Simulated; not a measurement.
# Deforming MoSe2

```yaml
crystal:
  lattice:
    - [1.64600, 0.95032, 6.46400]
    - [-1.64600, 0.95032, 6.46400]
    - [0.00000, -1.90064, 6.46400]
  atoms:
    - { symbol: Mo, position: [0.66670, 0.66670, 0.66670] }
    - { symbol: Se, position: [0.25037, 0.25037, 0.25037] }
    - { symbol: Se, position: [0.41670, 0.41670, 0.41670] }
```

Atoms are numbered in the order listed.

The geometry is COD entry 1528933, unchecked; take it as a test cell.

All numbers below come from DFT, LDA, PAW with the program's default frozen-core files, scalar-relativistic.

The runs use a Γ-centred 13×13×13 k mesh, Fermi–Dirac smearing of 0.08 eV, cutoff 420 eV, no spin polarisation; the PAW files were made with PBE, and the program remakes their frozen cores for this functional.

The unchanged cell is at 0.29 GPa.

Semilocal functionals give too small gaps.

x, y and z are the Cartesian axes of the cell as listed; fractional coordinates follow a strain, and an engineering shear is twice the off-diagonal strain component.

Task: With this change (equal xy, yz and zx engineering shear strains of -3 %), what becomes of the energy and stress and forces and gap?

Result: Energy change +19.5 meV/atom; stress change (xx, yy, zz, yz, xz, xy) 0.44, 0.43, 0.45, 3.95, 4.01, 2.33 GPa, compression positive; change of the force on Se3 (0.590, 0.447, 0.092) eV/Å; gap on the k mesh 0.88 → 0.86 eV.

Task: With this change (equal xy, yz and zx engineering shear strains of -1 %), what becomes of the energy and stress and forces and gap?

Result: Energy change +2.1 meV/atom; stress change (xx, yy, zz, yz, xz, xy) 0.06, 0.04, 0.05, 1.29, 1.31, 0.76 GPa, compression positive; change of the force on Se3 (0.185, 0.143, 0.010) eV/Å; gap on the k mesh 0.88 → 0.88 eV.

With equal xy, yz and zx engineering shear strains of +2 %: energy change +8.2 meV/atom; stress change (xx, yy, zz, yz, xz, xy) 0.15, 0.23, 0.19, -2.51, -2.53, -1.45 GPa, compression positive; change of the force on Se3 (-0.340, -0.273, 0.038) eV/Å; gap on the k mesh 0.88 → 0.87 eV.

Task: With this change (equal xy, yz and zx engineering shear strains of -2 %), what becomes of the energy and stress and forces and gap?

Result: Energy change +8.6 meV/atom; stress change (xx, yy, zz, yz, xz, xy) 0.20, 0.18, 0.20, 2.61, 2.64, 1.53 GPa, compression positive; change of the force on Se3 (0.381, 0.292, 0.040) eV/Å; gap on the k mesh 0.88 → 0.87 eV.

Task: With this change (equal xy, yz and zx engineering shear strains of +1 %), what becomes of the energy and stress and forces and gap?

Result: Energy change +2.1 meV/atom; stress change (xx, yy, zz, yz, xz, xy) 0.03, 0.06, 0.05, -1.27, -1.28, -0.74 GPa, compression positive; change of the force on Se3 (-0.175, -0.138, 0.010) eV/Å; gap on the k mesh 0.88 → 0.88 eV.

With equal xy, yz and zx engineering shear strains of +3 %: energy change +18.3 meV/atom; stress change (xx, yy, zz, yz, xz, xy) 0.35, 0.49, 0.43, -3.74, -3.75, -2.14 GPa, compression positive; change of the force on Se3 (-0.496, -0.403, 0.085) eV/Å; gap on the k mesh 0.88 → 0.87 eV.

Cost: 7 timed runs behind this (inputs of 3 atoms) took 65 s to 1.9 min of wall time each (median 67 s), on one thread of Intel Xeon 6975P-C (Granite Rapids) or Intel Xeon Platinum 8488C (Sapphire Rapids). Launch command: `dft run input.yaml --threads 1 --pin off --max-ram 6144MiB --backend cpu --events-out ev --progress --plain --runs-dir out`. The hosts were shared, so the times are rough. The program was a development build.
